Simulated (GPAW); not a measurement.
# CuAu (P4/mmm) in GPAW: notebook

Aim: see how the results for CuAu move with the level of theory and the settings. Levels: PBE, PBEsol. Tasks: single point, relaxation of cell and atoms.

Program: GPAW 26.7.0. These are calculated values, not measurements. Logs are shortened: lines on timing, memory, paths and dates and some standing lists are left out, and cuts for length are marked. The log counts tension as positive stress, the text compression.

### Step 1. The crystal as given

Symmetry: P4/mmm, No. 123, tetragonal system. Conventional cell: a = 2.811 Å, b = 2.811 Å, c = 3.685 Å, α = 90.00°, β = 90.00°, γ = 90.00°. Au (site symmetry 4/mmm) is surrounded by 8 Cu at 2.71 Å and 4 Au at 2.81 Å. Cu (site symmetry 4/mmm) is surrounded by 8 Au at 2.71 Å and 4 Cu at 2.81 Å.

### Step 2. Single point, PBE

Contents of run.py:

```python
from ase.dft.bandgap import bandgap
from ase.io import read, write
from ase.units import GPa
from gpaw import GPAW, PW

atoms = read('CuAu.xyz')

calc = GPAW(mode=PW(450),
            xc='PBE',
            kpts={'size': (8, 8, 6), 'gamma': True},
            occupations={'name': 'fermi-dirac', 'width': 0.05},
            nbands=23,
            maxiter=120,
            txt='gpaw.txt')
atoms.calc = calc
energy = atoms.get_potential_energy()
forces = atoms.get_forces()
stress = atoms.get_stress()
calc.write('gs.gpw')
write('result.traj', atoms)
print(f'Energy: {energy:.6f} eV')
print('Forces (eV/A):')
print(forces.round(4))
print('Stress (GPa):', (stress / GPa).round(3))
print('Fermi level:', round(calc.get_fermi_level(), 4), 'eV')
print(f'Gap: {bandgap(calc)[0]:.4f} eV, direct: {bandgap(calc, direct=True)[0]:.4f} eV')
```

Contents of CuAu.xyz:

```xyz
2
Lattice="2.8107494552 0.0000000000 0.0000000000 0.0000000000 2.8107494552 0.0000000000 0.0000000000 0.0000000000 3.6850000000" Properties=species:S:1:pos:R:3 pbc="T T T"
Au     0.0000000000      0.0000000000      0.0000000000
Cu     1.4053747276      1.4053747276      1.8425000000
```

Potentials or basis: GPAW PAW data sets (gpaw-data 1.2.1), pw.

Command:

```bash
OMP_NUM_THREADS=1 python run.py
```

gpaw.txt:

```text
__  _  _
 | _ |_)|_||  |
 |__||  | ||/\| - 26.7.0

Input parameters:
  mode=PW(ecut=450.00000000000006),
  kpts=MonkhorstPack(size=(8, 8, 6), gamma=True),
  maxiter=120,
  nbands=23,
  occupations=Occupations(name='fermi-dirac', width=0.05),
  xc=XC(name='PBE')

Diagonalizing LCAO Hamiltonian
Converting LCAO to pw mode
   .------.
  /|      |
 * |      |
 | |  Cu  |
 | |      |
 | .------.
 |/      /
 Au-----*

Atoms  # Å, Bohr magnetons
|   | symbol |        x |        y |        z |    initial magnetic moments |
|---|--------|----------|----------|----------|-----------------------------|
| 0 |     Au | 0.000000 | 0.000000 | 0.000000 | ( 0.0000,  0.0000,  0.0000) |
| 1 |     Cu | 1.405375 | 1.405375 | 1.842500 | ( 0.0000,  0.0000,  0.0000) |

Unit cell  # Å
| periodic |        x |        y |        z |  lengths |    angles |
|----------|----------|----------|----------|----------|-----------|
|      yes | 2.810749 | 0.000000 | 0.000000 | 2.810749 | 90.000000 |
|      yes | 0.000000 | 2.810749 | 0.000000 | 2.810749 | 90.000000 |
|      yes | 0.000000 | 0.000000 | 3.685000 | 3.685000 | 90.000000 |

Number of symmetries: 16
Symmetry operations  # r_c * U_cc + t_c -> r_c
|    | kind |            matrix            |
|----|------|------------------------------|
|  0 |  E   |  1, 0, 0,  0, 1, 0,  0, 0, 1 |
|  1 |  σ   |  1, 0, 0,  0, 1, 0,  0, 0,-1 |
|  2 |  σ   |  1, 0, 0,  0,-1, 0,  0, 0, 1 |
|  3 |  C2  |  1, 0, 0,  0,-1, 0,  0, 0,-1 |
|  4 |  σ   |  0, 1, 0,  1, 0, 0,  0, 0, 1 |
|  5 |  C2  |  0, 1, 0,  1, 0, 0,  0, 0,-1 |
|  6 |  C4  |  0, 1, 0, -1, 0, 0,  0, 0, 1 |
|  7 |  S4  |  0, 1, 0, -1, 0, 0,  0, 0,-1 |
|  8 |  C4  |  0,-1, 0,  1, 0, 0,  0, 0, 1 |
|  9 |  S4  |  0,-1, 0,  1, 0, 0,  0, 0,-1 |
| 10 |  σ   |  0,-1, 0, -1, 0, 0,  0, 0, 1 |
| 11 |  C2  |  0,-1, 0, -1, 0, 0,  0, 0,-1 |
| 12 |  σ   | -1, 0, 0,  0, 1, 0,  0, 0, 1 |
| 13 |  C2  | -1, 0, 0,  0, 1, 0,  0, 0,-1 |
| 14 |  C2  | -1, 0, 0,  0,-1, 0,  0, 0, 1 |
| 15 |  i   | -1, 0, 0,  0,-1, 0,  0, 0,-1 |

BZ-sampling:
  Number of BZ points: 384
  Number of IBZ points: 60

  Monkhorst-Pack size: [8, 8, 6]
  Monkhorst-Pack shift: [0.0625, 0.0625, 0.08333333333333333]

K-points  # in reciprocal-cell coordinates
|     |                                coordinates |     weight |
|-----|--------------------------------------------|------------|
|   0 | (  0.00000000,   0.00000000,   0.00000000) | 0.00260417 |
|   1 | (  0.00000000,   0.00000000,   0.16666667) | 0.00520833 |
|   2 | (  0.00000000,   0.00000000,   0.33333333) | 0.00520833 |
|   3 | (  0.00000000,   0.00000000,   0.50000000) | 0.00260417 |
|   4 | (  0.12500000,   0.00000000,   0.00000000) | 0.01041667 |
|   5 | (  0.12500000,   0.00000000,   0.16666667) | 0.02083333 |
|   6 | (  0.12500000,   0.00000000,   0.33333333) | 0.02083333 |
|   7 | (  0.12500000,   0.00000000,   0.50000000) | 0.01041667 |
|   8 | (  0.12500000,   0.12500000,   0.00000000) | 0.01041667 |
|   9 | (  0.12500000,   0.12500000,   0.16666667) | 0.02083333 |
| ... |                                            |            |
|  59 | (  0.50000000,   0.50000000,   0.50000000) | 0.00260417 |

Plane wave coefficients: 644
Cutoff: 450.00000000000006 eV

Spin-components: 1 (collinear spins)
Bands:           23
Projectors:      12
Spin-degeneracy: 2
Datatype:        complex128

Parallelization:
  kpt:    1
  domain: 1
  band:   1

Density:
  Valence electrons: 22.0
  Components: 1
  Grid points: [14 14 20]
  Charge: 0.0  # |e|

Potential:
  Grid points: [14 14 20]

species:
  Au:
    name:    Gold
    Z:       79.0
    valence: 11
    core:    68
    charge:  0.0  # [|e|]
    compensation charges:
      type: gauss
      rc: 0.42  # [Å]
      lmax: 2
    cutoffs:
      filter: 2.33  # [Å]
      core: 2.81  # [Å]
    projectors
    | kind |    occ | energy [eV] | rcut [Å] |
    |------|--------|-------------|----------|
    |   6s |  1.000 |      -5.728 |    1.323 |
    |   6p |  0.000 |      -0.775 |    1.323 |
    |   5d | 10.000 |      -6.891 |    1.323 |
    |    s |        |      21.484 |    1.323 |
    |    p |        |      26.436 |    1.323 |
    |    d |        |      20.321 |    1.323 |

    Using partial waves for Au as LCAO basis

  Cu:
    name:    Copper
    Z:       29.0
    valence: 11
    core:    18
    charge:  0.0  # [|e|]
    compensation charges:
      type: gauss
      rc: 0.33  # [Å]
      lmax: 2
    cutoffs:
      filter: 2.06  # [Å]
      core: 2.43  # [Å]
    projectors
    | kind |    occ | energy [eV] | rcut [Å] |
    |------|--------|-------------|----------|
    |   4s |  1.000 |      -4.609 |    1.164 |
    |   4p |  0.000 |      -0.698 |    1.164 |
    |   3d | 10.000 |      -5.039 |    1.058 |
    |    s |        |      22.603 |    1.164 |
    |    p |        |      26.513 |    1.164 |
    |    d |        |      22.172 |    1.058 |

    Using partial waves for Cu as LCAO basis

Reference energy: -561619.722950  # eV

eigensolver:
  PPCG
  Converge bands: occupied
  niter=2

density mixing:
  MSR1-Mixer
  Pratt-step length: 0.05
  Maximum mixing coefficient: 0.75
  Old densities: 10
  SVD Regularization: 0.005
  Good broyden scale: 1.0
  Trust region scale: 1.0
  Backstep threshold: 4.0
  History deletion threshold: 6.0
  Fourier metric: weight=20.0, sigma=0.015

occupation numbers:
  Fermi-Dirac:
    width: 0.0500  # eV

poisson solver:
  ecut: 3600.0000000000005  # eV

xc functional:
  name: PBE with 2 nearest neighbor stencil

convergence criteria:
- Maximum [total energy] change in last 3 cyles: 0.0005 eV / valence electron
- Maximum integral of absolute [dens]ity change: 0.0001 electrons / valence electron
- Maximum integral of absolute [eigenst]ate change: 4e-08 eV^2 / valence electron
maximum number of iterations: 120

SCF iterations
|iter     | |      energy | eigst |  dens |
|---------|-|-------------|-------|-------|
|iter:   1| |   -7.871385 | -0.29 |       |
|iter:   2| |   -7.558008 | -2.78 | -1.00 |
|iter:   3| |   -6.959292 | -2.07 | -1.07 |
|iter:   4| |   -6.850520 | -2.93 | -1.56 |
|iter:   5| |   -6.839761 | -4.25 | -2.02 |
|iter:   6| |   -6.834534 | -4.13 | -2.20 |
|iter:   7| |   -6.834502c| -5.68 | -2.96 |
|iter:   8| |   -6.834500c| -5.85 | -3.28 |
|iter:   9| |   -6.834498c| -7.71c| -4.26c|

Converged in 9 steps
Energy contributions relative to reference atoms: (reference = -561619.722950)

Energy contributions:
  Kinetic:         -16.829713
  Coulomb:          13.028869
  Zero:              0.296198
  External:          0.000000
  Xc:               -3.327185
  Entropy:          -0.005333
  Spinorbit:         0.000000
  ----------------------------
  Free energy:      -6.837164
  Extrapolated:     -6.834498

dipole moment: (-9.696588, -9.696588, -12.712598)  # |e|*Ang

Fermi level: 9.247
Eigenvalues  # (at kpt = [0.000, 0.000, 0.000])
| band index |      eig [eV] | occ [0-2] |
|------------|---------------|-----------|
|          0 |        -0.555 |     2.000 |
|        ... |               |           |
|          3 |         5.157 |     2.000 |
|          4 |         5.157 |     2.000 |
|          5 |         6.214 |     2.000 |
|          6 |         6.400 |     2.000 |
|          7 |         7.080 |     2.000 |
|          8 |         7.532 |     2.000 |
[... 8 lines left out ...]
|         17 |        27.756 |     0.000 |
|         18 |        30.814 |     0.000 |
|        ... |               |           |
|         22 |        36.447 |     0.000 |

No gap
No difference between direct/indirect transitions

Forces  # eV/Ang
|       x |       y |       z |
|---------|---------|---------|
| 0.00000 | 0.00000 | 0.00000 |  # Au   0
| 0.00000 | 0.00000 | 0.00000 |  # Cu   1

Stress tensor  # eV/Ang^3
|         x |         y |         z |
|-----------|-----------|-----------|
| -0.035478 |  0.000000 |  0.000000 |
|  0.000000 | -0.035478 |  0.000000 |
|  0.000000 |  0.000000 | -0.017181 |

# Writing to gs.gpw (mode='')
```

Run time: 17 s. Hardware: 1 thread of Intel Xeon Platinum 8259CL at 2.50GHz (Skylake/Cascade Lake), shared host; peak memory 0.15 GiB.

Results:

* Free energy: -6.8372 eV
* Pressure: 4.7 GPa
* Band gap on the k mesh: none (metal or under the smearing width)

Caveat: with these Cu and Au data sets, volumes or pressures lay over 1.5 % or 2 GPa off other programs in two to four cells of ten; the cutoff is short for stress and forces, so pressures can be off by a GPa or more. The run has no spin-orbit coupling, so splittings on Au are missing.

### Step 3. Relaxation of cell and atoms, PBEsol

Contents of run.py:

```python
from ase import Atoms
from ase.filters import FrechetCellFilter
from ase.io import write
from ase.optimize import BFGS
from gpaw import GPAW, PW, setup_paths

setup_paths.insert(0, '.')

atoms = Atoms(['Au', 'Cu'],
              cell=[[2.8107494552, 0.0, 0.0],
                    [0.0, 2.8107494552, 0.0],
                    [0.0, 0.0, 3.685]],
              scaled_positions=[[0.0, 0.0, 0.0],
                                [0.5, 0.5, 0.5]],
              pbc=True)

calc = GPAW(mode=PW(600),
            xc='PBEsol',
            kpts={'size': (8, 8, 6), 'gamma': True},
            occupations={'name': 'fermi-dirac', 'width': 0.05},
            nbands=23,
            convergence={'density': 1e-05, 'forces': 0.0001},
            maxiter=150,
            txt='gpaw.txt')
atoms.calc = calc
opt = BFGS(FrechetCellFilter(atoms), trajectory='relax.traj', logfile='-')
done = opt.run(fmax=0.02, steps=60)
calc.write('gs.gpw')
write('result.traj', atoms)
print('Converged:', done)
print('Cell:', atoms.cell.cellpar().round(4))
print('Volume:', round(atoms.get_volume(), 4))
print(atoms.get_scaled_positions().round(5))
```

Potentials or basis: PAW data sets generated in the run's folder for this functional, pw.

Command:

```bash
gpaw-setup -f PBEsol Au Cu
OMP_NUM_THREADS=1 python run.py
```

Run time: 4.7 min. Hardware: 1 thread of Arm Neoverse V1, shared host; peak memory 0.38 GiB.

The run converged. Its results:

```yaml
Free_energy: -8.1860 eV
Relaxed_volume: 14.38 Å³/atom
Relaxed_cell: a = 3.043 Å, b = 3.043 Å, c = 3.105 Å, α = 90.00°, β = 90.00°, γ = 90.00°
Space_group_after_relaxing_to_0.05_Å: P4/mmm (No. 123)
Energy_gained_by_relaxing: 12.0 meV/atom
Ionic_steps: 12
Pressure_after_relaxing: 0.1 GPa
Band_gap_on_the_k_mesh: none (metal or under the smearing width)
```

The path:
```tsv
step	energy change (eV)	largest force (eV/Å)	pressure (GPa)	volume (Å³)
1	0.0000	0.0000	-0.95	29.11
2	-0.0008	0.0000	-0.65	29.06
3	-0.0041	0.0000	1.39	28.70
4	-0.0051	0.0000	1.52	28.68
5	-0.0092	0.0000	0.94	28.76
6	-0.0100	0.0000	0.19	28.87
7	-0.0101	0.0000	-0.19	28.92
8	-0.0164	0.0000	-3.49	29.41
9	0.0282	0.0000	-4.50	29.74
10	-0.0191	0.0000	-2.94	29.30
11	-0.0208	0.0000	-2.34	29.19
12	-0.0239	0.0000	0.07	28.76
```

Final structure:
```
Au Cu
1.0
     3.04333    0.00000    0.00000
     0.00000    3.04333    0.00000
     0.00000    0.00000    3.10476
Au Cu
1 1
Direct
  0.00000 0.00000 0.00000
  0.50000 0.50000 0.50000
```

Levels at points of the mesh, in eV from the Fermi level:
| k point | band 8 | band 9 | band 10 | band 11 | band 12 | band 13 | band 14 | band 15 |
| --- | --- | --- | --- | --- | --- | --- | --- | --- |
| (0.00, 0.00, 0.00) | -2.10 | -1.48 | -1.46 | -1.46 | 6.64 | 7.29 | 7.29 | 12.40 |
| (0.00, 0.00, 0.50) | -2.56 | -2.56 | -2.20 | -1.63 | -1.54 | 13.34 | 13.68 | 13.68 |
| (0.50, 0.00, 0.00) | -2.62 | -2.57 | -2.22 | -1.42 | -1.34 | 13.13 | 13.24 | 13.88 |
| (0.50, 0.00, 0.50) | -1.91 | -1.25 | -1.24 | -0.75 | -0.74 | 3.00 | 5.33 | 14.01 |
| (0.50, 0.50, 0.00) | -1.89 | -1.23 | -1.23 | -0.61 | -0.61 | 3.21 | 5.52 | 13.51 |
| (0.50, 0.50, 0.50) | -2.34 | -1.90 | -1.87 | 4.91 | 5.15 | 5.82 | 5.82 | 5.93 |

Caveat: with these Cu and Au data sets, volumes or pressures lay over 1.5 % or 2 GPa off other programs in two to four cells of ten; the real-space grid changes only in steps as the cell moves.

### Step 4. Relaxation of cell and atoms, PBEsol, target pressure 2 GPa, at which the enthalpy is minimised

Edit run.py of step 3 so:

```diff
@@ -4,2 +4,3 @@
 from ase.optimize import BFGS
+from ase.units import GPa
 from gpaw import GPAW, PW, setup_paths
@@ -25,3 +26,3 @@
 atoms.calc = calc
-opt = BFGS(FrechetCellFilter(atoms), trajectory='relax.traj', logfile='-')
+opt = BFGS(FrechetCellFilter(atoms, scalar_pressure=2 * GPa), trajectory='relax.traj', logfile='-')
 done = opt.run(fmax=0.02, steps=60)
```

Command:

```bash
gpaw-setup -f PBEsol Au Cu
OMP_NUM_THREADS=1 python run.py
```

Run time: 5.8 min. Hardware: 1 thread of Arm Neoverse V1, shared host; peak memory 0.32 GiB.

It converged, with:

| Item | Value |
| --- | --- |
| Free energy | -8.1837 eV |
| Relaxed volume | 14.22 Å³/atom |
| Relaxed cell | a = 3.033 Å, b = 3.033 Å, c = 3.092 Å, α = 90.00°, β = 90.00°, γ = 90.00° |
| Space group after relaxing (to 0.05 Å) | P4/mmm (No. 123) |
| Energy change on relaxing (the enthalpy is what falls) | -10.8 meV/atom |
| Ionic steps | 15 |
| Pressure after relaxing | 2.0 GPa |
| Band gap on the k mesh | none (metal or under the smearing width) |

The path:
| step | energy change (eV) | largest force (eV/Å) | pressure (GPa) | volume (Å³) |
| --- | --- | --- | --- | --- |
| 1 | 0.0000 | 0.0000 | -0.95 | 29.11 |
| 2 | -0.0009 | 0.0000 | 0.00 | 28.95 |
| 3 | 0.0009 | 0.0000 | 2.57 | 28.52 |
| 4 | 0.0005 | 0.0000 | 2.67 | 28.50 |
| 5 | -0.0046 | 0.0000 | 3.15 | 28.39 |
| 6 | -0.0070 | 0.0000 | 2.37 | 28.49 |
| 7 | -0.0153 | 0.0000 | -0.81 | 28.93 |
| 8 | 0.0077 | 0.0000 | -4.40 | 29.66 |
| 9 | -0.0179 | 0.0000 | -0.75 | 28.91 |
| 10 | -0.0187 | 0.0000 | -0.79 | 28.92 |
| 11 | -0.0227 | 0.0000 | -0.91 | 28.93 |
| 12 | -0.0238 | 0.0000 | -0.68 | 28.89 |
| 13 | -0.0238 | 0.0000 | -0.39 | 28.83 |
| 14 | -0.0219 | 0.0000 | 1.81 | 28.47 |
| 15 | -0.0216 | 0.0000 | 2.01 | 28.44 |

Final structure:
```xyz
2
Lattice="3.0328 0.0000 0.0000 0.0000 3.0328 0.0000 0.0000 0.0000 3.0920" Properties=species:S:1:pos:R:3 pbc="T T T"
Au    0.0000    0.0000    0.0000
Cu    1.5164    1.5164    1.5460
```

Levels at points of the mesh, in eV from the Fermi level:
```
           k point  band 9  band 10  band 11  band 12  band 13  band 14
(0.00, 0.00, 0.00)   -1.49    -1.47    -1.47     6.68     7.31     7.31
(0.00, 0.00, 0.50)   -2.60    -2.23    -1.63    -1.55    13.38    13.77
(0.50, 0.00, 0.00)   -2.61    -2.25    -1.44    -1.34    13.18    13.34
(0.50, 0.00, 0.50)   -1.26    -1.25    -0.79    -0.79     3.06     5.41
(0.50, 0.50, 0.00)   -1.24    -1.24    -0.66    -0.66     3.26     5.59
(0.50, 0.50, 0.50)   -1.92    -1.89     4.96     5.23     5.86     5.86
```

Caveat: with these Cu and Au data sets, volumes or pressures lay over 1.5 % or 2 GPa off other programs in two to four cells of ten; the real-space grid changes only in steps as the cell moves.

### Step 5. Summary

| task | level | potentials or basis | cell | cutoff (eV) | maxiter | convergence | optimizer | fmax | max steps | gap on the mesh (eV) | pressure (GPa) |
| --- | --- | --- | --- | --- | --- | --- | --- | --- | --- | --- | --- |
| single point | PBE | GPAW PAW data sets (gpaw-data 1.2.1), pw | as given | 450 | 120 | default | - | - | - | none | 4.7 |
| relaxation of cell and atoms | PBEsol | PAW data sets generated in the run's folder for this functional, pw | relaxed | 600 | 150 | density=1e-05 forces=0.0001 | BFGS | 0.02 eV/Å | 60 | none | 0.1 |
| relaxation of cell and atoms | PBEsol | PAW data sets generated in the run's folder for this functional, pw | relaxed to 2 GPa | 600 | 150 | density=1e-05 forces=0.0001 | BFGS | 0.02 eV/Å | 60 | none | 2.0 |

Alike in all rows: no spin polarisation; k mesh 8 × 8 × 6; smearing fermi-dirac 0.05 eV.

Caveats: with these Cu and Au data sets, volumes or pressures lay over 1.5 % or 2 GPa off other programs in two to four cells of ten; the real-space grid changes only in steps as the cell moves (some runs); the cutoff is short for stress and forces, so pressures can be off by a GPa or more (some runs).

Total energies depend on the potentials used, so only differences within one code and one set of settings carry meaning.
